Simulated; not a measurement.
Runs of the program on BW2. It takes space group I4/mcm (No. 140, tetragonal). The conventional cell has a = 5.568 Å, b = 5.568 Å, c = 4.744 Å, α = 90.00°, β = 90.00°, γ = 90.00°. W (site symmetry m2m) has 4 B at 2.38 Å and 3 W at 2.66 to 2.69 Å as nearest neighbours. B (site symmetry 422) is surrounded by 2 B at 2.37 Å and 8 W at 2.38 Å.

```csv
level,gap on the mesh (eV),pressure (GPa),relaxed volume (Å³/atom)
LDA,none,0.0,(b)
RPBE,none,0.0,12.58
PBEsol,none,0.0,(a)
BLYP,none,0.0,12.84
revPBE,none,0.0,12.54
```

Alike in all rows: task relaxation of cell and atoms; potentials or basis built-in PAW; no spin polarisation; cell relaxed; k mesh 7 × 7 × 7; cutoff (eV) 420; smearing fermi-dirac 0.05 eV.

**Question.** Estimate the missing entries.

**Answer.** (a) 12.14; (b) 11.93.

Caveats: the plane-wave basis is chosen anew once the cell has moved, so the energies of steps on either side of that aren't comparable; the PAW data sets come from PBE, with cores solved anew for the run's functional, which leaves a small shift of forces and pressure.

A k mesh can miss the band edges, and the runs leave out spin-orbit coupling on W.

A gap of «none» marks a metal or a gap under the smearing width.

Runs at the PBE level aren't shown here.

Wall-clock times with 6 atoms in the input: LDA cell relaxation, 14 s; PBEsol cell relaxation, 16 s; RPBE cell relaxation, 17 s; revPBE cell relaxation, 19 s; BLYP cell relaxation, 23 s. They ran on 2 threads of AMD EPYC 7R43 (Zen 3). This isn't a like-for-like benchmark. The hosts were shared, so the times are rough. The program was a development build.
